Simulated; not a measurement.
The cell is COD entry 1538439, as deposited and not checked against the literature; nothing was relaxed.

HfGeS: DFT, PBE, all-electron LAPW, scalar-relativistic.

```yaml
crystal:
  lattice:
    - [3.61, 0.0, 0.0]
    - [0.0, 3.61, 0.0]
    - [0.0, 0.0, 7.94]
  atoms:
    - { symbol: Hf, position: [0.0, 0.5, 0.275] }
    - { symbol: Hf, position: [0.5, 0.0, 0.725] }
    - { symbol: Ge, position: [0.0, 0.0, 0.0] }
    - { symbol: Ge, position: [0.5, 0.5, 0.0] }
    - { symbol: S, position: [0.0, 0.5, 0.617] }
    - { symbol: S, position: [0.5, 0.0, 0.383] }
kpoints:
  mp_grid: { grid: [7, 7, 3] }
  band_path:
    path:
      - [0.0, 0.0, 0.0]
      - [0.0, 0.5, 0.0]
      - [0.5, 0.5, 0.0]
      - [0.0, 0.0, 0.0]
      - [0.0, 0.0, 0.5]
      - [0.0, 0.5, 0.5]
      - [0.5, 0.5, 0.5]
      - [0.0, 0.0, 0.5]
      - [0.0, 0.5, 0.0]
    npoints: 8
scf:
  occupations: { method: fermi_dirac, width: 0.02 }
hamiltonian:
  xc: pbe
  pseudopotentials: { kind: all_electron, lapw: { basis_error: 0.0005 } }
output:
  forces: true
  stress: true
  eigenvalues: true
  fatbands: true
  populations: true
  dos: { projected: true, de: 0.2, e_range: [-14, 8] }
```

Output:

```
Hf: projections on atomic orbitals take those of the free atom 1s2 2s2 2p6 3s2 3p6 3d10 4s2 4p6 4d10 4f14 5s2 5p6 5d2 6s2, of charge +0.00 (hamiltonian.pseudopotentials.projection_atoms)
Ge: projections on atomic orbitals take those of the free atom 1s2 2s2 2p6 3s2 3p6 3d10 4s2 4p2, of charge +0.00 (hamiltonian.pseudopotentials.projection_atoms)
S: projections on atomic orbitals take those of the free atom 1s2 2s2 2p6 3s2 3p4, of charge +0.00 (hamiltonian.pseudopotentials.projection_atoms)
LAPW: plane waves up to 8.997 Å⁻¹, error target 5.0e-4 eV per atom; small_component_spin mean_spin; S in spheres of 1.295 Å, 14 of its electrons in bands, Dirac shells []; Ge in spheres of 1.276 Å, 22 of its electrons in bands, Dirac shells []; Hf in spheres of 1.398 Å, 42 of its electrons in bands, Dirac shells []
Engine: dft
Pseudopotentials: kind: all_electron
Pseudopotential: Hf, LAPW, valence charge 42, Koelling and Harmon's equation, gaussian nucleus
Pseudopotential: Ge, LAPW, valence charge 22, Koelling and Harmon's equation, gaussian nucleus
Pseudopotential: S, LAPW, valence charge 14, Koelling and Harmon's equation, gaussian nucleus
Functional definition: PBE
  parameter kappa = 0.804
  parameter beta = 0.06672455060314922
  exchange = pbe_x(kappa = kappa, mu = beta*pi^2/3)
  correlation = pbe_c(beta = beta)
Crystal: 6 atoms, lattice volume = 103.475 Å³
Basis set: ecut = 308.3853256817313 eV, 1263 PW (Γ), exchange–correlation at level 2
Bands: 94, of which v1, the nominal top of the filled ones, is band 78 counted from 1 (77 counted from 0)
Symmetry: 16 space group operations
Space group: P4/nmm (ITA 129), of the structure as read, at distance tolerance 4.7e-5 Å
k-points: 20 of 147
Non-local potential: Hf, projectors of the file, none
Non-local potential: Ge, projectors of the file, none
Non-local potential: S, projectors of the file, none
Initial density: superposition of atomic densities (chi_scale 0.1, normalization cell, long waves kept (reshape's long-wave potential 0.17 eV rms))
Initial wavefunctions: plane waves of lowest kinetic energy (no species holds an atomic orbital)
Functional: x = pbe(κ = 0.804, μ = 0.2195149727645171), c = pbe(β = 0.06672455060314922)
iter 1 solved again at ethr=2.27e-3 eV; its pass at ethr=1.00e-1 eV (dr2=3.55e0 eV) is discarded
SCF iter   1: F=—  HF=-956465.602049 eV  |F-HF|=—  |Δ(HF+E_count)|=         —  Δρ=3.71e-2  dr2=3.55e0  ethr=2.27e-3  ⟨swp⟩=2.0  Hψ=11586  notcnv=0
preconditioner: auto → Resta (q_TF=auto, 2.922 Å⁻¹)  ε∞=4.0  [insulator: Δε(μ)=0.121 eV  Ē_g=19.876 eV  σ=0.020 eV  W_gap=0.62  n_scr=38 (ndim 8)  ℏωp=34.2 eV  f_vac=0.000  D(μ)=1.29/eV (n_scr^D=2)  ε∞_Penn≈4.0]
iter 2 solved again at ethr=1.82e-4 eV; its pass at ethr=2.27e-3 eV (dr2=2.84e-1 eV) is discarded
SCF iter   2: F=—  HF=-956464.746652 eV  |F-HF|=—  |Δ(HF+E_count)|=   8.55e-1  Δρ=1.52e-2  dr2=2.85e-1  ethr=1.82e-4  ⟨swp⟩=2.0  Hψ=9815  notcnv=0  defer=1
preconditioner: auto → Kerker (q_TF=auto, 2.922 Å⁻¹)  [metal: Δε(μ)=0.031 eV  Ē_g=20.347 eV  σ=0.020 eV  W_gap=0.33  n_scr=38 (ndim 8)  ℏωp=34.2 eV  f_vac=0.001  D(μ)=2.23/eV (n_scr^D=16)]
SCF iter   3: F=—  HF=-956464.737740 eV  |F-HF|=—  |Δ(HF+E_count)|=   8.91e-3  Δρ=1.23e-2  dr2=2.62e-1  ethr=1.82e-4  ⟨swp⟩=2.0  Hψ=5820  notcnv=0
SCF iter   4: F=—  HF=-956464.701372 eV  |F-HF|=—  |Δ(HF+E_count)|=         —  Δρ=5.65e-3  dr2=4.10e-2  ethr=1.68e-4  ⟨swp⟩=2.0  Hψ=5423  notcnv=0
the basis was enlarged: its passes take 1.2 MiB over the memory plan, 2 of 2 planned eigensolver slots
SCF iter   5: F=—  HF=-956464.698874 eV  |F-HF|=—  |Δ(HF+E_count)|=   2.50e-3  Δρ=2.05e-3  dr2=6.88e-3  ethr=2.63e-5  ⟨swp⟩=2.0  Hψ=5793  notcnv=0
SCF iter   6: F=—  HF=-956464.699981 eV  |F-HF|=—  |Δ(HF+E_count)|=   1.11e-3  Δρ=9.57e-4  dr2=2.38e-3  ethr=4.41e-6  ⟨swp⟩=2.0  Hψ=5520  notcnv=0
SCF iter   7: F=—  HF=-956464.699956 eV  |F-HF|=—  |Δ(HF+E_count)|=   2.46e-5  Δρ=4.34e-4  dr2=4.92e-4  ethr=1.52e-6  ⟨swp⟩=2.0  Hψ=5511  notcnv=0
SCF iter   8: F=—  HF=-956464.699932 eV  |F-HF|=—  |Δ(HF+E_count)|=   2.36e-5  Δρ=1.77e-4  dr2=1.74e-4  ethr=3.15e-7  ⟨swp⟩=2.0  Hψ=5508  notcnv=0
SCF iter   9: F=—  HF=-956464.699922 eV  |F-HF|=—  |Δ(HF+E_count)|=   9.87e-6  Δρ=7.22e-5  dr2=1.12e-5  ethr=1.11e-7  ⟨swp⟩=2.8  Hψ=5547  notcnv=0
SCF iter  10: F=—  HF=-956464.699923 eV  |F-HF|=—  |Δ(HF+E_count)|=   4.76e-8  Δρ=3.77e-5  dr2=4.19e-6  ethr=7.18e-9  ⟨swp⟩=2.0  Hψ=5507  notcnv=0
SCF iter  11: F=—  HF=-956464.699922 eV  |F-HF|=—  |Δ(HF+E_count)|=   5.34e-7  Δρ=1.59e-5  dr2=3.59e-7  ethr=2.69e-9  ⟨swp⟩=2.0  Hψ=5507  notcnv=0
SCF iter  12: F=—  HF=-956464.699922 eV  |F-HF|=—  |Δ(HF+E_count)|=   4.42e-8  Δρ=6.42e-6  dr2=8.36e-8  ethr=2.30e-10  ⟨swp⟩=3.0  Hψ=5675  notcnv=0
SCF iter  13: F=—  HF=-956464.699922 eV  |F-HF|=—  |Δ(HF+E_count)|=   1.73e-8  Δρ=3.81e-6  dr2=2.54e-8  ethr=5.36e-11  ⟨swp⟩=2.0  Hψ=5507  notcnv=0
SCF iter  14: F=-956464.699922 eV  HF=-956464.699922 eV  |F-HF|=5.36e-9  |Δ(HF+E_count)|=   3.26e-8  Δρ=2.92e-6  dr2=1.66e-8  ethr=2.19e-11 (applied; sched 1.63e-11)  ⟨swp⟩=2.1  Hψ=5509  notcnv=0
SCF 1 converged in 14 iterations: F = -956464.699922 eV  dr2 = 1.66e-8
NSCF: frozen V_eff on 65 k-points
SCF converged after 14 iterations
Free energy (F): -956464.699922 eV
Harris-Foulkes:  -956464.699922 eV  (|F-HF|=5.36e-9)
Internal energy: -956464.697490 eV  (E = F + TS)
E sigma→0 (E₀):  -956464.698706 eV
Entropy (-TS):   -0.002432 eV (-0.405 meV/atom)
Fermi energy:    17.708059 eV
--- Per-component energies (eV) ---
  E_band       = -12112.228951
  E_kinetic    = 1051413.323031
  E_xc         = -22573.594968
  E_electrostatic = -1985304.425553  (all electrons and nuclei)
  E_smearing   = -0.002432  (= −TS)
  E_closure    = 0.000000  (closes the sum)
  E_atoms      = -956426.606777  (free atoms, spherical and without spin; not in F)
  Σ components = -956464.699922   (vs F -956464.699922, Δ=0.00e0)
  Basis errors (estimates in eV, not in F): energy 1.3e-4 per atom: plane waves 1.0e-4 (5.4e-5 summed), levels above the bands 3.4e-174, relativity 2.7e-8, radial functions 2.3e-5, core shells 5.6e-8; eigenvalues (radial functions only) 1.9e-6; not estimated: angular momenta, meshes, grids; target (lapw.basis_error) 5.0e-4; muffin-tin radii S 1.295 Å, Ge 1.276 Å, Hf 1.398 Å
--- Forces (eV/Å), atoms counted from 1 ---
  atom   1  Hf     0.00000000     0.00000000     0.06045503
  atom   2  Hf     0.00000000     0.00000000    -0.06045503
  atom   3  Ge     0.00000000     0.00000000    -0.00000000
  atom   4  Ge     0.00000000     0.00000000     0.00000000
  atom   5  S      0.00000000     0.00000000     0.16370413
  atom   6  S      0.00000000     0.00000000    -0.16370413
  max |Σ_I F_I| component: 4.34e-19 eV/Å
--- Stress (GPa, compression-positive) ---
        2.808691       0.000000       0.000000
        0.000000       2.808691       0.000000
        0.000000       0.000000       2.884483
  P = ⅓ Tr σ = 2.8340 GPa (28.340 kbar)
--- Band table (eV; the first three rows and the last of 20) ---
  k-point 0: bands = ["-357.1596", "-357.1596", "-357.1596", "-357.1596", "-357.1431", "-357.1431", "-189.2185", "-189.2185", "-185.0340", "-185.0340", "-185.0280", "-185.0280", "-185.0185", "-185.0185", "-185.0111", "-185.0111", "-185.0111", "-185.0111", "-146.2439", "-146.2427", "-133.9976", "-133.9976", "-133.9975", "-133.9975", "-133.9772", "-133.9772", "-93.4067", "-93.4067", "-93.3987", "-93.3987", "-93.3166", "-93.3154", "-45.5499", "-45.5495", "-14.2202", "-14.1860", "-14.1860", "-14.1854", "-14.1827", "-14.1827", "-7.4741", "-7.3477", "-7.2252", "-7.1885", "-7.1885", "-7.0770", "-7.0688", "-7.0688", "-7.0224", "-6.9540", "1.9406", "3.5671", "4.4505", "4.4505", "4.4511", "4.4511", "4.4747", "4.4779", "4.4790", "4.4808", "4.4823", "4.4867", "4.4867", "4.4914", "4.4914", "4.5318", "4.7541", "11.3947", "11.4519", "12.9856", "12.9856", "13.5258", "14.6113", "14.6113", "15.0429", "15.0429", "15.1411", "16.0159", "17.1942", "17.9717", "18.7302", "18.9047", "18.9047", "19.0200", "19.7550", "21.3802", "21.5871", "21.5871", "22.2738", "22.8773", "23.1319", "24.6519", "25.3605", "25.7694"]
  k-point 1: bands = ["-357.1596", "-357.1596", "-357.1596", "-357.1596", "-357.1431", "-357.1431", "-189.2185", "-189.2185", "-185.0340", "-185.0340", "-185.0280", "-185.0280", "-185.0185", "-185.0185", "-185.0111", "-185.0111", "-185.0111", "-185.0111", "-146.2439", "-146.2427", "-133.9976", "-133.9976", "-133.9975", "-133.9975", "-133.9772", "-133.9772", "-93.4067", "-93.4067", "-93.3987", "-93.3987", "-93.3166", "-93.3154", "-45.5499", "-45.5496", "-14.2154", "-14.1904", "-14.1864", "-14.1864", "-14.1823", "-14.1823", "-7.4741", "-7.3477", "-7.2252", "-7.1885", "-7.1885", "-7.0770", "-7.0688", "-7.0688", "-7.0224", "-6.9540", "2.0184", "3.3820", "4.4506", "4.4506", "4.4510", "4.4510", "4.4754", "4.4769", "4.4771", "4.4805", "4.4809", "4.4823", "4.4878", "4.4878", "4.4902", "4.4902", "4.9084", "10.7537", "12.7889", "12.9963", "12.9963", "13.6029", "14.5770", "14.5770", "14.7117", "14.8724", "15.0485", "15.0485", "17.6352", "18.4648", "18.7516", "18.9950", "19.0699", "19.0699", "19.9613", "21.2592", "21.2691", "21.2691", "21.5025", "21.8174", "24.0690", "25.2892", "25.2892", "25.9541"]
  k-point 2: bands = ["-357.1596", "-357.1596", "-357.1596", "-357.1596", "-357.1431", "-357.1431", "-189.2185", "-189.2185", "-185.0340", "-185.0340", "-185.0280", "-185.0280", "-185.0185", "-185.0185", "-185.0111", "-185.0111", "-185.0111", "-185.0111", "-146.2438", "-146.2427", "-133.9976", "-133.9976", "-133.9975", "-133.9975", "-133.9772", "-133.9772", "-93.4063", "-93.4063", "-93.3991", "-93.3991", "-93.3166", "-93.3155", "-45.5493", "-45.5489", "-14.2184", "-14.2121", "-14.2062", "-14.1842", "-14.1833", "-14.1802", "-7.4507", "-7.3320", "-7.2133", "-7.1834", "-7.1826", "-7.0879", "-7.0756", "-7.0747", "-7.0306", "-6.9824", "2.1196", "3.6433", "4.4480", "4.4518", "4.4532", "4.4539", "4.4760", "4.4782", "4.4799", "4.4805", "4.4811", "4.4845", "4.4868", "4.4871", "4.4913", "4.5408", "4.9502", "10.9563", "11.5630", "12.0257", "12.9691", "13.1173", "13.8495", "14.6056", "14.7814", "15.3747", "15.7854", "16.0166", "17.8978", "18.4009", "18.4797", "18.6524", "19.0567", "19.7382", "20.3893", "20.5158", "21.7611", "22.0726", "22.2150", "22.9918", "24.1755", "24.4421", "24.9195", "25.1531"]
  k-point 19: bands = ["-357.1596", "-357.1596", "-357.1596", "-357.1596", "-357.1431", "-357.1431", "-189.2185", "-189.2185", "-185.0340", "-185.0340", "-185.0280", "-185.0280", "-185.0185", "-185.0185", "-185.0111", "-185.0111", "-185.0111", "-185.0111", "-146.2433", "-146.2432", "-133.9976", "-133.9976", "-133.9975", "-133.9975", "-133.9772", "-133.9772", "-93.4072", "-93.4068", "-93.3985", "-93.3981", "-93.3160", "-93.3160", "-45.5433", "-45.5433", "-14.2952", "-14.2942", "-14.2900", "-14.2887", "-14.1754", "-14.1742", "-7.3333", "-7.3120", "-7.2056", "-7.1998", "-7.1932", "-7.1797", "-7.0637", "-7.0577", "-7.0297", "-7.0154", "3.5037", "3.5942", "4.4572", "4.4573", "4.4580", "4.4582", "4.4767", "4.4770", "4.4806", "4.4811", "4.4830", "4.4837", "4.4911", "4.4913", "4.5311", "4.5437", "8.3561", "9.2387", "10.4604", "10.7623", "11.2979", "11.7563", "12.9757", "13.3468", "13.4123", "13.5361", "14.7672", "14.9834", "19.2389", "19.3950", "19.7232", "20.2397", "20.4594", "20.7982", "20.9772", "21.0884", "22.0324", "22.1601", "23.4684", "23.9938", "24.4873", "24.5343", "25.2145", "25.6419"]
--- Löwdin populations: 6 sites ---
  site symbol       q [e]
     0     Hf     71.5133
     1     Hf     71.5133
     2     Ge     32.1416
     3     Ge     32.1416
     4      S     16.2343
     5      S     16.2343
  spilling = 0.000923 (of n_electrons = 240.000000)
```

populations.tsv:

```
# site	symbol	l	j	q
# orbitals = lowdin
# n_electrons = 240.000000
# spilling = 0.000923
# projection_atom_Hf: 1s2 2s2 2p6 3s2 3p6 3d10 4s2 4p6 4d10 4f14 5s2 5p6 5d2 6s2
# projection_atom_Ge: 1s2 2s2 2p6 3s2 3p6 3d10 4s2 4p2
# projection_atom_S: 1s2 2s2 2p6 3s2 3p4
0	Hf	0_1S	-	2.000000
0	Hf	0_2S	-	1.999988
0	Hf	0_3S	-	1.999844
0	Hf	0_4S	-	1.998373
0	Hf	0_5S	-	1.971043
0	Hf	0_6S	-	0.510533
0	Hf	1_2P	-	6.000000
0	Hf	1_3P	-	5.999999
0	Hf	1_4P	-	5.999936
0	Hf	1_5P	-	5.990954
0	Hf	2_3D	-	10.000000
0	Hf	2_4D	-	9.999966
0	Hf	2_5D	-	3.044806
0	Hf	3_4F	-	13.997878
1	Hf	0_1S	-	2.000000
1	Hf	0_2S	-	1.999988
1	Hf	0_3S	-	1.999844
1	Hf	0_4S	-	1.998373
1	Hf	0_5S	-	1.971043
1	Hf	0_6S	-	0.510533
1	Hf	1_2P	-	6.000000
1	Hf	1_3P	-	5.999999
1	Hf	1_4P	-	5.999936
1	Hf	1_5P	-	5.990954
1	Hf	2_3D	-	10.000000
1	Hf	2_4D	-	9.999966
1	Hf	2_5D	-	3.044806
1	Hf	3_4F	-	13.997878
2	Ge	0_1S	-	1.999988
2	Ge	0_2S	-	1.999403
2	Ge	0_3S	-	1.986594
2	Ge	0_4S	-	1.302211
2	Ge	1_2P	-	5.999988
2	Ge	1_3P	-	5.995961
2	Ge	1_4P	-	2.863525
2	Ge	2_3D	-	9.993953
3	Ge	0_1S	-	1.999988
3	Ge	0_2S	-	1.999403
3	Ge	0_3S	-	1.986594
3	Ge	0_4S	-	1.302211
3	Ge	1_2P	-	5.999988
3	Ge	1_3P	-	5.995961
3	Ge	1_4P	-	2.863525
3	Ge	2_3D	-	9.993953
4	S	0_1S	-	1.999894
4	S	0_2S	-	1.992538
4	S	0_3S	-	1.673822
4	S	1_2P	-	5.999020
4	S	1_3P	-	4.568994
5	S	0_1S	-	1.999894
5	S	0_2S	-	1.992538
5	S	0_3S	-	1.673822
5	S	1_2P	-	5.999020
5	S	1_3P	-	4.568994
```

Timing: the run behind this (6 atoms in its input) needed 82 s of wall time on 2 threads (processor not recorded). The program was a development build.
